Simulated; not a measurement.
VPO5: field gradients at two levels of theory

Cell: a Materials Project structure (computed, not necessarily an observed phase), taken as it stands.

Space group C2/c (No. 15); a = 7.0508, b = 7.6399, c = 7.0653 Å, β = 117.25°.

```
site  Wyckoff  site symmetry       x       y       z
   V       4a             -1  0.0000  0.0000  0.5000
   P       4e              2  0.5000  0.1429  0.2500
  O5       8f              1  0.5295  0.2596  0.0850
  O7       8f              1  0.3057  0.9764  0.6337
 O13       4e              2  0.5000  0.4419  0.7500
```

One atom of each set is listed; the run and its k-mesh use a cell of 14 atoms with edges of 5.20, 5.20, 7.07 Å.

First run. Method: Kohn–Sham DFT, PBE, plane waves and PAW, scalar-relativistic, 420 eV cutoff, Γ-centred 4×4×4 k-points, Fermi–Dirac smearing 0.02 eV.

```tsv
site	V_zz (10²¹ V/m²)	η
V	-8.37	0.29
P	1.10	0.51
O5	9.23	0.11
O7	10.19	0.15
O13	0.85	0.89
```

Second run. The same atoms and settings, except that the functional is r2SCAN and the cutoff is 500 eV.

Task: Given the first result, estimate the second.

Result: 

```tsv
site	V_zz	η	change of V_zz
V	-8.28	0.27	+0.09
P	1.18	0.48	+0.08
O5	9.49	0.12	+0.26
O7	10.44	0.16	+0.25
O13	1.21	0.64	+0.36
```

The largest change of V_zz is on O13, from 0.85 to 1.21. In per cent, |V_zz| changes by -1 on V, +7 on P, +2 to +43 on O (all sites that start above 0.5). Where |V_zz| stays above 0.1, η moves most on O13, from 0.89 to 0.64.

The largest force is 0.4 eV/Å, so the atoms aren't at the calculated equilibrium and relaxing them would move these values.
For the first run: The run isn't spin-polarised; if V carries unpaired electrons in the real compound, its values differ.
For the second run: At this cell the r2SCAN pressure is -8 GPa, so with r2SCAN the cell would shrink if it were relaxed. The entry's cell may itself be off.

Cost: of two timed runs behind this (inputs of 14 atoms), the shorter took 25 s of wall time and the longer 45 s, on one thread of Arm Neoverse V2. Launch command: `dft run input.yaml --threads 1 --pin off --max-ram 2560MiB --backend cpu --events-out ev --progress --plain --runs-dir out`. The hosts were shared with other jobs. The program was a development build.
